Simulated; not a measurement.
# TiRu: response to a displaced atom

Aim: deform TiRu (atom 1 (Ti) moved by (0.000, 0.000, 0.080) Å) and compute stress, forces and field gradients with LAPW, PAW and all-electron datasets made for the crystal.

Method: DFT PBE, scalar-relativistic.

## (1) The system as given

Symmetry: Pm-3m, No. 221, cubic system. The conventional cell has a = 3.067 Å, b = 3.067 Å, c = 3.067 Å, α = 90.00°, β = 90.00°, γ = 90.00°. Ti (site symmetry m-3m) has 8 Ru at 2.66 Å as nearest neighbours. Ru (site symmetry m-3m) is surrounded by 8 Ti at 2.66 Å.

Structure file:

```cif
data_structure
_symmetry_space_group_name_H-M 'Pm-3m'
_symmetry_Int_Tables_number 221
_cell_length_a 3.0670
_cell_length_b 3.0670
_cell_length_c 3.0670
_cell_angle_alpha 90.000
_cell_angle_beta 90.000
_cell_angle_gamma 90.000
_cell_volume 28.85
loop_
_atom_site_label
_atom_site_type_symbol
_atom_site_symmetry_multiplicity
_atom_site_Wyckoff_symbol
_atom_site_fract_x
_atom_site_fract_y
_atom_site_fract_z
_atom_site_occupancy
Ti1 Ti 1 b 0.50000 0.50000 0.50000 1
Ru1 Ru 1 a 0.00000 0.00000 0.00000 1
```

The file gives the conventional cell by its symmetry; the runs use the cell typed in the input.

Atoms are numbered in the order of the input: Ti1, Ru2.

## (2) After the deformation

Space group Pm-3m before, P4mm after.

## (3) LAPW, all electrons

Contents of input.yaml:

```yaml
crystal:
  lattice:
    - [3.067, 0.0, 0.0]
    - [0.0, 3.067, 0.0]
    - [0.0, 0.0, 3.067]
  atoms:
    - { symbol: Ti, position: [0.5, 0.5, 0.5260841213] }
    - { symbol: Ru, position: [0.0, 0.0, 0.0] }
kpoints:
  mp_grid: { grid: [12, 12, 12] }
scf:
  occupations: { method: fermi_dirac, width: 0.05 }
hamiltonian:
  xc: pbe
  pseudopotentials: { kind: all_electron, lapw: { basis_error: 0.0005 } }
output:
  forces: true
  stress: true
  eigenvalues: true
```

Log, cut to the lines that bear on the results:

```text
LAPW: plane waves up to 8.881 Å⁻¹, error target 5.0e-4 eV per atom; small_component_spin mean_spin; Ti in spheres of 1.284 Å, 12 of its electrons in bands, Dirac shells []; Ru in spheres of 1.327 Å, 32 of its electrons in bands, Dirac shells []
[...]
Pseudopotentials: kind: all_electron
Pseudopotential: Ti, LAPW, valence charge 12, Koelling and Harmon's equation, gaussian nucleus
Pseudopotential: Ru, LAPW, valence charge 32, Koelling and Harmon's equation, gaussian nucleus
Functional definition: PBE
[...]
Crystal: 2 atoms, lattice volume = 28.850 Å³
Basis set: ecut = 300.4808657322706 eV, 341 PW (Γ), exchange–correlation at level 2
Bands: 27, of which v1, the nominal top of the filled ones, is band 22 counted from 1 (21 counted from 0)
Symmetry: 8 space group operations
Space group: P4mm (ITA 99), of the structure as read, at distance tolerance 3.1e-5 Å
k-points: 196 of 1728 (time reversal used)
[...]
SCF iter   1: F=—  HF=-146531.172434 eV  |F-HF|=—  |Δ(HF+E_count)|=         —  Δρ=6.77e-2  dr2=1.54e0  ethr=3.48e-3  ⟨swp⟩=2.0  Hψ=33369  notcnv=0
[...]
the basis was enlarged: its passes take 463.0 KiB over the memory plan, 1 of 1 planned eigensolver slots
[...]
SCF iter  12: F=-146529.997868 eV  HF=-146529.997868 eV  |F-HF|=1.28e-8  |Δ(HF+E_count)|=   9.46e-9  Δρ=2.93e-6  dr2=3.72e-9  ethr=6.39e-11  ⟨swp⟩=2.0  Hψ=15907  notcnv=0
[...]
SCF converged after 12 iterations
Free energy (F): -146529.997868 eV
[...]
E sigma→0 (E₀):  -146529.995819 eV
Entropy (-TS):   -0.004098 eV (-2.049 meV/atom)
Fermi energy:    20.635325 eV
[...]
--- Forces (eV/Å), atoms counted from 1 ---
  atom   1  Ti     0.00000000     0.00000000    -0.48400062
  atom   2  Ru    -0.00000000     0.00000000     0.48400458
[...]
--- Stress (GPa, compression-positive) ---
        3.563941       0.000000       0.000000
        0.000000       3.563941       0.000000
        0.000000       0.000000       3.415874
  P = ⅓ Tr σ = 3.5146 GPa (35.146 kbar)
--- Band table (eV; the first three rows and the last of 196) ---
[...]
```

It took 1.8 min on 1 thread, shared host.

Read from it: pressure 3.51 GPa; no gap; largest force 0.484 eV/Å.

## (4) PAW with frozen cores

Edit input.yaml of step 3 so:

```diff
@@ -14,3 +14,3 @@
   xc: pbe
-  pseudopotentials: { kind: all_electron, lapw: { basis_error: 0.0005 } }
+  pseudopotentials: { kind: paw }
 output:
@@ -19 +19,2 @@
   eigenvalues: true
+  efg: { contact_densities: true }
```

Log, cut to the lines that bear on the results:

```text
Ru: output.efg is read without spin–orbit coupling, which moves field gradients at and beside such atoms by some per cent and up to a factor of two; PAW files take it under magnetization.noncollinear and magnetization.spin_orbit
[...]
Pseudopotentials: kind: paw
Pseudopotential: Ti, paw, valence charge 12, recommended cutoff 420 eV (normal)
Pseudopotential: Ru, paw, valence charge 16, recommended cutoff 420 eV (normal)
Functional definition: PBE
[...]
Crystal: 2 atoms, lattice volume = 28.850 Å³
Basis set: ecut = 420 eV, 587 PW (Γ), exchange–correlation on 48×48×48 points (8 copies of the dense FFT grid, shifted against one another)
Bands: 18, of which v1, the nominal top of the filled ones, is band 14 counted from 1 (13 counted from 0)
Symmetry: 8 space group operations
Space group: P4mm (ITA 99), of the structure as read, at distance tolerance 3.1e-5 Å
[...]
  atom   1  Ti     0.00000000     0.00000000    -0.48365137
  atom   2  Ru     0.00000000     0.00000000     0.48348231
[...]
--- Stress (GPa, compression-positive) ---
        3.617014       0.000000       0.000000
        0.000000       3.617014       0.000000
        0.000000       0.000000       3.469572
  P = ⅓ Tr σ = 3.5679 GPa (35.679 kbar)
--- PAW observables at the nuclei: V_zz in 10²¹ V/m², potentials from the cell's mean, atoms counted from 1 ---
  atom   1  Ti V_zz =    +0.092222   η = 0.0000   by run symmetry: allowed
            electrostatic potential = -2537.893919 V   contact ρ = 56792.869134 e/Å³
  atom   2  Ru V_zz =    -0.075843   η = 0.0000   by run symmetry: allowed
            electrostatic potential = -6800.592365 V   contact ρ = 719497.519474 e/Å³
--- Band table (eV; the first three rows and the last of 196) ---
  k-point 0: bands = ["-53.3716", "-37.8186", "-23.3249", "-23.3249", "-23.3218", "-13.9562", "-13.9529", "-13.9529", "12.1049", "14.3477", "14.3788", "17.7820", "17.8197", "17.8197", "20.7727", "20.8426", "22.5101", "22.5101"]
[...]
```

It took 13 s on 1 thread, shared host.

Read from it: pressure 3.57 GPa; no gap; largest force 0.484 eV/Å; Vzz Ti1 0.09 (η = 0.00), Ru2 -0.08 (η = 0.00) (10²¹ V/m²).

## (5) All-electron PAW on datasets made for the crystal

Edit input.yaml of step 4 so:

```diff
@@ -14,3 +14,3 @@
   xc: pbe
-  pseudopotentials: { kind: paw }
+  pseudopotentials: { kind: all_electron, datasets: crystal }
 output:
```

Log, cut to the lines that bear on the results:

```text
[...]
band count auto-derived: 13 (N_el = 12.0; filled up to band 6; 10 by the electrons, moments and atoms)
Ru: output.efg is read without spin–orbit coupling, which moves field gradients at and beside such atoms by some per cent and up to a factor of two; PAW files take it under magnetization.noncollinear and magnetization.spin_orbit
[...]
Pseudopotentials: kind: all_electron
Pseudopotential: Ti, paw, valence charge 12, recommended cutoff 320 eV (normal), Koelling and Harmon's equation, gaussian nucleus
Pseudopotential: Ru, paw, valence charge 16, recommended cutoff 320 eV (normal), Koelling and Harmon's equation, gaussian nucleus
Functional definition: PBE
[...]
Crystal: 2 atoms, lattice volume = 28.850 Å³
Basis set: ecut = 320 eV, 389 PW (Γ), exchange–correlation on 36×36×36 points (8 copies of the dense FFT grid, shifted against one another)
[...]
  atom   1  Ti     0.00000000     0.00000000    -0.48415523
  atom   2  Ru    -0.00000000     0.00000000     0.48414071
[...]
--- Stress (GPa, compression-positive) ---
        3.564795       0.000000       0.000000
        0.000000       3.564795       0.000000
       -0.000000       0.000000       3.416620
  P = ⅓ Tr σ = 3.5154 GPa (35.154 kbar)
  It holds what live shells' own plane waves past their cutoff add
--- PAW observables at the nuclei: V_zz in 10²¹ V/m², potentials from the cell's mean, atoms counted from 1 ---
  atom   1  Ti V_zz =    +0.091994   η = 0.0000   by run symmetry: allowed
            electrostatic potential = -2537.739561 V   contact ρ = 56840.295481 e/Å³
  atom   2  Ru V_zz =    -0.076830   η = 0.0000   by run symmetry: allowed
            electrostatic potential = -6800.753050 V   contact ρ = 719532.778568 e/Å³
--- Band table (eV; the first three rows and the last of 196) ---
  k-point 0: bands = ["13.4084", "15.6520", "15.6830", "19.0875", "19.1251", "19.1251", "22.0783", "22.1481", "23.8145", "23.8145", "23.8587"]
[...]
```

Wall time 30 s (1 thread, shared host).

Read from it: pressure 3.52 GPa; no gap; largest force 0.484 eV/Å; Vzz Ti1 0.09 (η = 0.00), Ru2 -0.08 (η = 0.00) (10²¹ V/m²).

## (6) Side by side

Stress (GPa, compression positive):

| method | xx | yy | zz | yz | xz | xy |
| --- | --- | --- | --- | --- | --- | --- |
| LAPW | 3.56 | 3.56 | 3.42 | 0.00 | 0.00 | 0.00 |
| PAW | 3.62 | 3.62 | 3.47 | 0.00 | 0.00 | 0.00 |
| crystal datasets | 3.56 | 3.56 | 3.42 | 0.00 | 0.00 | 0.00 |

Forces (eV/Å):

| atom | LAPW x | LAPW y | LAPW z | PAW x | PAW y | PAW z | crystal datasets x | crystal datasets y | crystal datasets z |
| --- | --- | --- | --- | --- | --- | --- | --- | --- | --- |
| Ti1 | 0.000 | 0.000 | -0.484 | 0.000 | 0.000 | -0.484 | 0.000 | 0.000 | -0.484 |
| Ru2 | 0.000 | 0.000 | 0.484 | 0.000 | 0.000 | 0.483 | 0.000 | 0.000 | 0.484 |

```
          method  pressure (GPa)  largest force (eV/Å)  Vzz Ti1 (10²¹ V/m²)  Vzz Ru2 (10²¹ V/m²)  SCF cycles, all passes     time
            LAPW            3.51                 0.484                    –                    –                      12  1.8 min
             PAW            3.57                 0.484                 0.09                -0.08                       6     13 s
crystal datasets            3.52                 0.484                 0.09                -0.08                      10     30 s
```

## (7) What came out

| quantity | value |
| --- | --- |
| pressure | LAPW 3.51, PAW 3.57, crystal datasets 3.52 GPa |
| largest shear or deviatoric stress (LAPW) | 0.10 GPa |
| force on Ti1 along the move | -0.484 eV/Å |

Ti1 feels a force against its move, a stiffness of 6.05 eV/Å² with all periodic images moving together. No run of the undeformed cell stands beside it, so the pressure holds what the given cell had before the change. PAW: stress within 0.05 GPa of LAPW, forces within 1 meV/Å. Crystal datasets: stress within 0.01 GPa of LAPW, forces within 1 meV/Å.
